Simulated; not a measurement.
**Trial inputs on NbAgO$_{3}$**

The reference input for the program (plane-wave DFT with PAW):

```yaml
crystal:
  lattice:
    - [4.023986, 0.0, 0.0]
    - [0.0, 4.023986, 0.0]
    - [0.0, 0.0, 4.023986]
  atoms:
    - { symbol: Nb, position: [0.0, 0.0, 0.0] }
    - { symbol: Ag, position: [0.5, 0.5, 0.5] }
    - { symbol: O, position: [0.5, 0.0, 0.0] }
    - { symbol: O, position: [0.0, 0.5, 0.0] }
    - { symbol: O, position: [0.0, 0.0, 0.5] }
basis:
  ecutwfc: 420
kpoints:
  mp_grid: { grid: [4, 4, 4] }
hamiltonian:
  xc: pbe
scf:
  occupations: { method: gaussian, width: 0.1 }
output:
  forces: true
  stress: true
  eigenvalues: true
```

Command:

```bash
dft run input.yaml --threads 1 --pin off --max-ram 1331MiB --backend cpu --events-out ev --progress --plain --runs-dir out
```

The run converges in 6 SCF iterations on 10 irreducible k-points: pressure -4.26 GPa, gap on the sampled k-points 1.37 eV.

The inputs are trials, many of them unsound on purpose. Their numbers show the effect of the settings and aren't properties of the material. Each trial's input is given as a difference from the reference's; energies are extrapolated to zero smearing where there is one, and pressure is positive in compression.

Trial 1:

```diff
 basis:
+  precision: f64
 kpoints:
-  mp_grid: { grid: [4, 4, 4] }
+  mp_grid: { kspacing: 0.91 }
 hamiltonian:
-  xc: pbe
+  xc: revpbe
+  dispersion: d3bj
 scf:
-  occupations: { method: gaussian, width: 0.1 }
+  occupations: { method: fixed }
+  n_extra_bands: 30
+relax:
+  adjacent_minimum: "off"
+  f_tol: 0.07
+  max_steps: 10
+  cell: {}
```

The relaxation ends after 7 steps and 38 SCF iterations, 7.74 meV per atom in free energy under its start, at 12.62 Å³/atom: pressure 0.00 GPa, gap on the sampled k-points 1.12 eV.

Trial 2:

```diff
 basis:
-  ecutwfc: 420
+  ecutwfc: 500
 hamiltonian:
-  xc: pbe
+  xc: r2scan
 scf:
-  occupations: { method: gaussian, width: 0.1 }
+  occupations: { method: fixed }
```

The run converges in 8 SCF iterations on 10 irreducible k-points: pressure -9.01 GPa, gap on the sampled k-points 1.71 eV.

Trial 3:

```diff
 kpoints:
-  mp_grid: { grid: [4, 4, 4] }
+  mp_grid: { grid: [5, 2, 4] }
 hamiltonian:
+  hubbard: { sites: [{ species: Ag, l: d, u_eff: 0.66 }] }
```

The run converges in 10 SCF iterations on 18 irreducible k-points: pressure -3.85 GPa, gap on the sampled k-points 1.31 eV. It warns that the mesh lowers the symmetry. Under a U the state reached may not be the lowest.

Trial 4:

```diff
 kpoints:
+  band_path: { path: ["Γ", Q, X], npoints: 5 }
 scf:
+  max_iter: 93
```

The program refuses the input:

```text
Error: invalid value for `kpoints.band_path.path`: band-path label `Q` is not a tabulated point of the CUB Brillouin zone — supply the fractional reciprocal coordinate `[kx, ky, kz]` instead
```

Trial 5:

```diff
 basis:
+  ecutrho_ratio: 2
 scf:
-  occupations: { method: gaussian, width: 0.1 }
+  occupations: { method: fixed }
+  max_iter: 98
 output:
+  dos: {}
```

The run converges in 7 SCF iterations on 10 irreducible k-points: energy 2.49 meV per atom below the reference, pressure -3.82 GPa, gap on the sampled k-points 1.37 eV. It warns that the density cutoff lies under the recommended one.

Trial 6:

```diff
 basis:
+  ecutrho_ratio: 12
 kpoints:
+  band_path: { path: [[0, 0, 0], [0.5, 0, 0], [0.5, 0.5, 0.5]], npoints: 8 }
 scf:
-  occupations: { method: gaussian, width: 0.1 }
+  occupations: { method: tetrahedron_uncorrected }
```

The run converges in 7 SCF iterations on 10 irreducible k-points: the reference's energy to 0.01 meV per atom, pressure -4.26 GPa, gap on the sampled k-points 1.37 eV. It warns that the printed bands weren't solved further after the SCF.

Trial 7:

```diff
 basis:
-  ecutwfc: 420
+  ecutwfc: 630
+  ecutrho_ratio: 6
 kpoints:
-  mp_grid: { grid: [4, 4, 4] }
+  mp_grid: { kspacing: 1.4 }
 scf:
-  occupations: { method: gaussian, width: 0.1 }
+  occupations: { method: fermi_dirac, width: 0.043 }
```

The run converges in 8 SCF iterations on 4 irreducible k-points: energy 191 meV per atom above the reference, pressure -2.80 GPa, gap on the sampled k-points 1.05 eV.

Trial 8:

```diff
 basis:
-  ecutwfc: 420
+  ecutwfc: 500
 kpoints:
-  mp_grid: { grid: [4, 4, 4] }
+  mp_grid: { grid: [3, 4, 1] }
 hamiltonian:
-  xc: pbe
+  xc: r2scan
+  hubbard: { sites: [{ species: Ag, l: d, u_eff: 3.0 }] }
 scf:
+  n_extra_bands: 5
```

The run converges in 11 SCF iterations on 6 irreducible k-points: pressure -3.07 GPa, gap on the sampled k-points 0.69 eV. It warns that the mesh lowers the symmetry.

Wall-clock times with 5 atoms in the input, where recorded: PBE single point (4 runs), 3 to 5.8 s each; r2SCAN single point, 7.1 s; PBE+U single point, 9.8 s; r2SCAN+U single point, 12 s; revPBE+D3(BJ) cell relaxation, 16 s. They ran on one thread (processor not recorded). This isn't a like-for-like benchmark. The program was a development build.
